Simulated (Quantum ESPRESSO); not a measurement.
# TaIn2Se2 in Quantum ESPRESSO: notebook, part 2 of 3

Quantum ESPRESSO 7.5. The steps go on from the part before.

### 4 Work function, PBE

pw.in

```
&CONTROL
  calculation = 'scf'
  prefix = 'pwscf'
  outdir = './tmp'
  pseudo_dir = './pseudo'
  tprnfor = .true.
  disk_io = 'low'
/
&SYSTEM
  ibrav = 0
  celldm(1) = 8
  nat = 5
  ntyp = 3
  ecutwfc = 75
  nbnd = 43
  occupations = 'smearing'
  smearing = 'fd'
  degauss = 0.00367493
/
&ELECTRONS
  conv_thr = 5d-09
  electron_maxstep = 150
  mixing_beta = 0.3
  mixing_mode = 'local-TF'
/
ATOMIC_SPECIES
In   114.8180 In_ONCV_PBE-1.2.upf
Se    78.9710 Se_ONCV_PBE-1.2.upf
Ta   180.9479 Ta_ONCV_PBE-1.2.upf
CELL_PARAMETERS alat
  0.8128135376883  -0.0000000000000   0.0000000000000
 -0.4064067688643   0.7039171721760   0.0000000000000
  0.0000000000000   0.0000000000000   5.7513568891346
ATOMIC_POSITIONS crystal
In     0.3333333300    0.6666666600    0.3080348300
Se     0.3333333300    0.6666666600    0.4320148478
Ta     0.6666666700    0.3333333400    0.5000000000
Se     0.3333333300    0.6666666600    0.5679851522
In     0.3333333300    0.6666666600    0.6919651700
K_POINTS automatic
7 7 1 0 0 0
```

pp_density.in

```
&INPUTPP
  prefix = 'pwscf'
  outdir = './tmp'
  filplot = 'density.dat'
  plot_num = 0
/
&PLOT
  nfile = 1
  filepp(1) = 'density.dat'
  iflag = 3
  output_format = 6
  fileout = 'density.cube'
/
```

pp_potential.in

```
&INPUTPP
  prefix = 'pwscf'
  outdir = './tmp'
  filplot = 'potential.dat'
  plot_num = 11
/
&PLOT
  nfile = 1
  filepp(1) = 'potential.dat'
  iflag = 3
  output_format = 6
  fileout = 'potential.cube'
/
```

pp_elf.in

```
&INPUTPP
  prefix = 'pwscf'
  outdir = './tmp'
  filplot = 'elf.dat'
  plot_num = 8
/
&PLOT
  nfile = 1
  filepp(1) = 'elf.dat'
  iflag = 3
  output_format = 6
  fileout = 'elf.cube'
/
```

Potentials or basis: SG15 PBE 1.2.

Launch:

```sh
> OMP_NUM_THREADS=1 mpirun -n 2 pw.x -nk 2 -in pw.in > pw.out
> OMP_NUM_THREADS=1 mpirun -n 1 pp.x -in pp_density.in > pp_density.out
> OMP_NUM_THREADS=1 mpirun -n 1 pp.x -in pp_potential.in > pp_potential.out
> OMP_NUM_THREADS=1 mpirun -n 1 pp.x -in pp_elf.in > pp_elf.out
```

pw.out:

```text
This program is part of the open-source Quantum ESPRESSO suite
     for quantum simulation of materials; please cite
         "P. Giannozzi et al., J. Phys.:Condens. Matter 21 395502 (2009);
         "P. Giannozzi et al., J. Phys.:Condens. Matter 29 465901 (2017);
         "P. Giannozzi et al., J. Chem. Phys. 152 154105 (2020);
     in publications or presentations arising from this work. More details at

     Message from routine setup:
     using ibrav=0 with symmetry is DISCOURAGED, use correct ibrav instead

     K-points division:     npool     =       2
     Subspace diagonalization in iterative solution of the eigenvalue problem:
     a serial algorithm will be used

     G-vector sticks info
     --------------------
     sticks:   dense  smooth     PW     G-vecs:    dense   smooth      PW
     Sum         859     859    253               147511   147511   22623

     Using Slab Decomposition

     bravais-lattice index     =            0
     lattice parameter (alat)  =       8.0000  a.u.
     unit-cell volume          =    1684.8171 (a.u.)^3
     number of atoms/cell      =            5
     number of atomic types    =            3
     number of electrons       =        65.00
     number of Kohn-Sham states=           43
     kinetic-energy cutoff     =      75.0000  Ry
     charge density cutoff     =     300.0000  Ry
     scf convergence threshold =      5.0E-09
     mixing beta               =       0.3000
     number of iterations used =            8  local-TF  mixing
     Exchange-correlation= PBE
                           (   1   4   3   4   0   0   0)

     celldm(1)=   8.000000  celldm(2)=   0.000000  celldm(3)=   0.000000
     celldm(4)=   0.000000  celldm(5)=   0.000000  celldm(6)=   0.000000

     crystal axes: (cart. coord. in units of alat)
               a(1) = (   0.812814  -0.000000   0.000000 )
               a(2) = (  -0.406407   0.703917   0.000000 )
               a(3) = (   0.000000   0.000000   5.751357 )

     reciprocal axes: (cart. coord. in units 2 pi/alat)
               b(1) = (  1.230294  0.710311 -0.000000 )
               b(2) = (  0.000000  1.420622 -0.000000 )
               b(3) = ( -0.000000 -0.000000  0.173872 )

     PseudoPot. # 1 for In read from file:
     In_ONCV_PBE-1.2.upf
     Pseudo is Norm-conserving, Zval = 13.0
     Generated using ONCVPSP code by D. R. Hamann
     Using radial grid of  602 points,  6 beta functions with:
                l(1) =   0
                l(2) =   0
                l(3) =   1
                l(4) =   1
                l(5) =   2
                l(6) =   2

     PseudoPot. # 2 for Se read from file:
     Se_ONCV_PBE-1.2.upf
     Pseudo is Norm-conserving, Zval =  6.0
     Generated using ONCVPSP code by D. R. Hamann
     Using radial grid of  602 points,  6 beta functions with:
                l(1) =   0
                l(2) =   0
                l(3) =   1
                l(4) =   1
                l(5) =   2
                l(6) =   2

     PseudoPot. # 3 for Ta read from file:
     Ta_ONCV_PBE-1.2.upf
     Pseudo is Norm-conserving, Zval = 27.0
     Generated using ONCVPSP code by D. R. Hamann
     Using radial grid of  602 points,  8 beta functions with:
                l(1) =   0
                l(2) =   0
                l(3) =   1
                l(4) =   1
                l(5) =   2
                l(6) =   2
                l(7) =   3
                l(8) =   3

     atomic species   valence    mass     pseudopotential
     In               13.00   114.81800     In( 1.00)
     Se                6.00    78.97100     Se( 1.00)
     Ta               27.00   180.94790     Ta( 1.00)

     12 Sym. Ops. (no inversion) found

   Cartesian axes

     site n.     atom                  positions (alat units)
         1        In     tau(   1) = (  -0.0000000   0.4692781   1.7716182  )
         2        Se     tau(   2) = (  -0.0000000   0.4692781   2.4846716  )
         3        Ta     tau(   3) = (   0.4064068   0.2346391   2.8756784  )
         4        Se     tau(   4) = (  -0.0000000   0.4692781   3.2666853  )
         5        In     tau(   5) = (  -0.0000000   0.4692781   3.9797386  )

     number of k points=     8  Fermi-Dirac smearing, width (Ry)=  0.0037
                       cart. coord. in units 2pi/alat
        k(    1) = (   0.0000000   0.0000000   0.0000000), wk =   0.0408163
        k(    2) = (   0.0000000   0.2029460   0.0000000), wk =   0.2448980
        k(    3) = (   0.0000000   0.4058919   0.0000000), wk =   0.2448980
        k(    4) = (   0.0000000   0.6088379   0.0000000), wk =   0.2448980
        k(    5) = (   0.1757564   0.3044189   0.0000000), wk =   0.2448980
        k(    6) = (   0.1757564   0.5073649   0.0000000), wk =   0.4897959
        k(    7) = (   0.1757564   0.7103108   0.0000000), wk =   0.2448980
        k(    8) = (   0.3515127   0.6088379   0.0000000), wk =   0.2448980

     Dense  grid:   147511 G-vectors     FFT dimensions: (  36,  36, 256)

     Initial potential from superposition of free atoms

     starting charge      64.6656, renormalised to      65.0000

     negative rho (up, down):  5.731E-04 0.000E+00
     Starting wfcs are random

     Self-consistent Calculation

     iteration #  1     ecut=    75.00 Ry     beta= 0.30
     Davidson diagonalization with overlap
     ethr =  1.00E-02,  avg # of iterations = 15.2

     Threshold (ethr) on eigenvalues was too large:
     Diagonalizing with lowered threshold

     Davidson diagonalization with overlap
     ethr =  7.87E-04,  avg # of iterations =  1.2

     negative rho (up, down):  1.241E-03 0.000E+00

     total energy              =    -743.85832019 Ry
     estimated scf accuracy    <       0.49841422 Ry

     iteration #  2     ecut=    75.00 Ry     beta= 0.30
     Davidson diagonalization with overlap
     ethr =  7.67E-04,  avg # of iterations =  1.1

     negative rho (up, down):  3.473E-03 0.000E+00

     total energy              =    -743.80817050 Ry
     estimated scf accuracy    <       0.22436243 Ry

     iteration #  3     ecut=    75.00 Ry     beta= 0.30
     Davidson diagonalization with overlap
     ethr =  3.45E-04,  avg # of iterations =  2.2
[... 85 lines left out ...]
     iteration # 13     ecut=    75.00 Ry     beta= 0.30
     Davidson diagonalization with overlap
     ethr =  2.98E-10,  avg # of iterations =  2.0

     negative rho (up, down):  4.919E-07 0.000E+00

     total energy              =    -743.82885866 Ry
     estimated scf accuracy    <       0.00000002 Ry

     iteration # 14     ecut=    75.00 Ry     beta= 0.30
     Davidson diagonalization with overlap
     ethr =  2.87E-11,  avg # of iterations =  2.0

     End of self-consistent calculation

          k = 0.0000 0.0000 0.0000 ( 18385 PWs)   bands (ev):

   -64.1195 -30.6152 -30.5355 -30.5355 -15.8770 -15.8537 -15.8537 -15.8515
   -15.7967 -15.7967 -15.7822 -10.8275 -10.7352 -10.6331 -10.6331 -10.6331
   -10.6331 -10.5230 -10.5230 -10.5230 -10.5230 -10.5202  -9.4731  -3.5000
    -3.0970  -1.6407   1.1827   1.7438   1.7438   2.7688   2.7688   3.2556
     4.9914   5.3670   6.9238   6.9238   6.9850   6.9850   7.2607   7.7248
     8.2508   9.0149  10.1783

          k = 0.0000 0.2029 0.0000 ( 18427 PWs)   bands (ev):

   -64.1179 -30.6067 -30.5768 -30.5450 -15.8744 -15.8545 -15.8540 -15.8526
   -15.7982 -15.7970 -15.7809 -10.7518 -10.7117 -10.6404 -10.6376 -10.5921
   -10.5921 -10.5476 -10.5469 -10.5282 -10.5282 -10.3211  -9.3570  -3.1577
    -2.7700  -1.3098   0.8582   1.0528   1.9407   2.2779   2.3371   3.5049
     4.9496   5.1140   6.7822   6.8106   6.8504   7.4135   7.7083   8.1073
     8.9877   9.8121  10.2219
[... 39 lines left out ...]
   -64.1105 -30.7377 -30.6108 -30.5682 -15.8654 -15.8621 -15.8572 -15.8482
   -15.8038 -15.7992 -15.7751 -10.6954 -10.6952 -10.6379 -10.6378 -10.5655
   -10.5655 -10.5405 -10.5395 -10.4409 -10.4409  -8.9654  -8.7200  -1.8258
    -0.9532  -0.7222   0.1931   0.9437   1.2782   1.6109   2.2911   2.6632
     2.8064   3.9107   6.6820   6.9947   7.0674   7.2992   7.3582   8.0213
     8.1648   8.4639   8.9239

          k = 0.3515 0.6088 0.0000 ( 18551 PWs)   bands (ev):

   -64.1101 -30.7110 -30.6491 -30.5663 -15.8661 -15.8614 -15.8562 -15.8491
   -15.8029 -15.8006 -15.7749 -10.6211 -10.6210 -10.5903 -10.5903 -10.5898
   -10.5891 -10.5881 -10.5881 -10.4869 -10.4867  -8.8966  -8.6788  -1.2737
    -0.9581  -0.6680   0.1326   0.2309   0.8565   1.5507   2.1982   3.8107
     4.0428   4.3587   5.0519   5.1107   6.2344   6.9872   7.2291   7.7563
     8.6480   9.2629   9.5545

     the Fermi energy is     3.9932 ev

!    total energy              =    -743.82885867 Ry
     estimated scf accuracy    <          2.5E-09 Ry
     smearing contrib. (-TS)   =      -0.00104721 Ry
     internal energy E=F+TS    =    -743.82781146 Ry

     The total energy is F=E-TS. E is the sum of the following terms:
     one-electron contribution =   -4038.52645063 Ry
     hartree contribution      =    2040.97241423 Ry
     xc contribution           =     -76.78449017 Ry
     ewald contribution        =    1330.51071511 Ry

     convergence has been achieved in  14 iterations

     Forces acting on atoms (cartesian axes, Ry/au):

     atom    1 type  1   force =     0.00000000   -0.00000000    0.00757398
     atom    2 type  2   force =     0.00000000    0.00000000   -0.01815743
     atom    3 type  3   force =     0.00000000   -0.00000000    0.00000000
     atom    4 type  2   force =     0.00000000    0.00000000    0.01815743
     atom    5 type  1   force =     0.00000000   -0.00000000   -0.00757398

     Total force =     0.027823     Total SCF correction =     0.000113

=------------------------------------------------------------------------------=
   JOB DONE.
=------------------------------------------------------------------------------=
```

Run time: 92 s. Hardware: 2 MPI ranks of Arm Neoverse V2, shared host; peak memory 0.6 GiB.

Results:

* Free energy: -10120.3072 eV
* Largest force: 0.467 eV/Å
* Band gap on the k mesh: none (metal or under the smearing width)
* Work function of the upper face: 3.52 eV
* Work function of the lower face: 3.52 eV

Forces in eV/Å, atoms in the order of the input:
```
In   0.000  0.000  0.195
Se   0.000  0.000 -0.467
Ta   0.000  0.000  0.000
Se   0.000  0.000  0.467
In   0.000  0.000 -0.195
```

Levels at points of the mesh, in eV from the Fermi level:
```
           k point  band 30  band 31  band 32  band 33  band 34  band 35
(0.00, 0.00, 0.00)    -1.22    -1.22    -0.74     1.00     1.37     2.93
```

Caveat: the k mesh is coarse.

### 5 Work function, RPBE

pw.in, as its differences from that of step 4:

```diff
@@ -15,2 +15,3 @@
   nbnd = 43
+  input_dft = 'rpbe'
   occupations = 'smearing'
```

pp_density.in is that of step 4.

pp_potential.in is that of step 4.

pp_elf.in is that of step 4.

Potentials or basis: SG15 PBE 1.2.

Launch:

```sh
> OMP_NUM_THREADS=1 mpirun -n 2 pw.x -nk 2 -in pw.in > pw.out
> OMP_NUM_THREADS=1 mpirun -n 1 pp.x -in pp_density.in > pp_density.out
> OMP_NUM_THREADS=1 mpirun -n 1 pp.x -in pp_potential.in > pp_potential.out
> OMP_NUM_THREADS=1 mpirun -n 1 pp.x -in pp_elf.in > pp_elf.out
```

pw.out:

```text
This program is part of the open-source Quantum ESPRESSO suite
     for quantum simulation of materials; please cite
         "P. Giannozzi et al., J. Phys.:Condens. Matter 21 395502 (2009);
         "P. Giannozzi et al., J. Phys.:Condens. Matter 29 465901 (2017);
         "P. Giannozzi et al., J. Chem. Phys. 152 154105 (2020);
     in publications or presentations arising from this work. More details at

     IMPORTANT: XC functional enforced from input :
     Exchange-correlation= RPBE
                           (   1   4  44   4   0   0   0)
     Any further DFT definition will be discarded
     Please, verify this is what you really want

     Message from routine setup:
     using ibrav=0 with symmetry is DISCOURAGED, use correct ibrav instead

     K-points division:     npool     =       2
     Subspace diagonalization in iterative solution of the eigenvalue problem:
     a serial algorithm will be used

     G-vector sticks info
     --------------------
     sticks:   dense  smooth     PW     G-vecs:    dense   smooth      PW
     Sum         859     859    253               147511   147511   22623

     Using Slab Decomposition

     bravais-lattice index     =            0
     lattice parameter (alat)  =       8.0000  a.u.
     unit-cell volume          =    1684.8171 (a.u.)^3
     number of atoms/cell      =            5
     number of atomic types    =            3
     number of electrons       =        65.00
     number of Kohn-Sham states=           43
[... 94 lines left out ...]

     Self-consistent Calculation

     iteration #  1     ecut=    75.00 Ry     beta= 0.30
     Davidson diagonalization with overlap
     ethr =  1.00E-02,  avg # of iterations = 15.1

     Threshold (ethr) on eigenvalues was too large:
     Diagonalizing with lowered threshold

     Davidson diagonalization with overlap
     ethr =  8.05E-04,  avg # of iterations =  1.2

     negative rho (up, down):  1.134E-03 0.000E+00
[... 104 lines left out ...]
     iteration # 14     ecut=    75.00 Ry     beta= 0.30
     Davidson diagonalization with overlap
     ethr =  3.65E-11,  avg # of iterations =  2.0

     End of self-consistent calculation

          k = 0.0000 0.0000 0.0000 ( 18385 PWs)   bands (ev):

   -64.1090 -30.5989 -30.5228 -30.5228 -15.9650 -15.9407 -15.9406 -15.9406
   -15.8841 -15.8841 -15.8694 -10.8064 -10.7488 -10.6491 -10.6491 -10.6491
   -10.6491 -10.5450 -10.5450 -10.5450 -10.5450 -10.4526  -9.3833  -3.3490
    -2.9469  -1.5092   1.3071   1.8713   1.8713   2.8862   2.8862   3.4147
     5.1025   5.4973   7.0527   7.0527   7.1019   7.1019   7.1974   7.6389
     8.3337   9.0145  10.1865
[... 57 lines left out ...]
   -64.0997 -30.6949 -30.6342 -30.5511 -15.9546 -15.9502 -15.9429 -15.9362
   -15.8899 -15.8878 -15.8626 -10.6407 -10.6407 -10.6093 -10.6093 -10.6072
   -10.6066 -10.6060 -10.6060 -10.5053 -10.5052  -8.8132  -8.5907  -1.1349
    -0.8242  -0.5484   0.2732   0.3500   0.9754   1.6984   2.3260   3.9639
     4.1901   4.5027   5.1918   5.2488   6.3918   7.1495   7.3906   7.9108
     8.7904   9.4437   9.6690

     the Fermi energy is     4.1378 ev

!    total energy              =    -744.12801395 Ry
     estimated scf accuracy    <          2.9E-09 Ry
     smearing contrib. (-TS)   =      -0.00103030 Ry
     internal energy E=F+TS    =    -744.12698365 Ry

     The total energy is F=E-TS. E is the sum of the following terms:
     one-electron contribution =   -4038.65938754 Ry
     hartree contribution      =    2041.17865560 Ry
     xc contribution           =     -77.15696682 Ry
     ewald contribution        =    1330.51071511 Ry

     convergence has been achieved in  14 iterations

     Forces acting on atoms (cartesian axes, Ry/au):

     atom    1 type  1   force =     0.00000000    0.00000000    0.00386414
     atom    2 type  2   force =     0.00000000    0.00000000   -0.02570234
     atom    3 type  3   force =     0.00000000   -0.00000000    0.00000000
     atom    4 type  2   force =     0.00000000   -0.00000000    0.02570234
     atom    5 type  1   force =     0.00000000    0.00000000   -0.00386414

     Total force =     0.036757     Total SCF correction =     0.000098

=------------------------------------------------------------------------------=
   JOB DONE.
=------------------------------------------------------------------------------=
```

pp_density.out:

```text
This program is part of the open-source Quantum ESPRESSO suite
     for quantum simulation of materials; please cite
         "P. Giannozzi et al., J. Phys.:Condens. Matter 21 395502 (2009);
         "P. Giannozzi et al., J. Phys.:Condens. Matter 29 465901 (2017);
         "P. Giannozzi et al., J. Chem. Phys. 152 154105 (2020);
     in publications or presentations arising from this work. More details at

     IMPORTANT: XC functional enforced from input :
     Exchange-correlation= RPBE
                           (   1   4  44   4   0   0   0)
     Any further DFT definition will be discarded
     Please, verify this is what you really want

     G-vector sticks info
     --------------------
     sticks:   dense  smooth     PW     G-vecs:    dense   smooth      PW
     Sum         859     859    253               147511   147511   22623

     Using Slab Decomposition

     Calling punch_plot, plot_num =   0
     Writing data to file  density.dat
     Reading data from file  density.dat

     Writing data to be plotted to file density.cube
     Plot Type: 3D                     Output format: Gaussian cube

=------------------------------------------------------------------------------=
   JOB DONE.
=------------------------------------------------------------------------------=
```

Run time: 94 s. Hardware: 2 MPI ranks of Arm Neoverse V2, shared host; peak memory 0.62 GiB.

Results:

```
Free energy                     : -10124.3774 eV
Largest force                   : 0.661 eV/Å
Band gap on the k mesh          : none (metal or under the smearing width)
Work function of the upper face : 3.36 eV
Work function of the lower face : 3.36 eV
```

Forces on the atoms (eV/Å):
```
In   0.000  0.000  0.099
Se   0.000  0.000 -0.661
Ta   0.000  0.000  0.000
Se   0.000  0.000  0.661
In   0.000  0.000 -0.099
```

Caveat: the k mesh is coarse; the potentials were made for another functional, which shifts forces and pressure. Spin-orbit coupling is left out, which matters for the levels of Ta.

(Continued in part 3 of 3.)
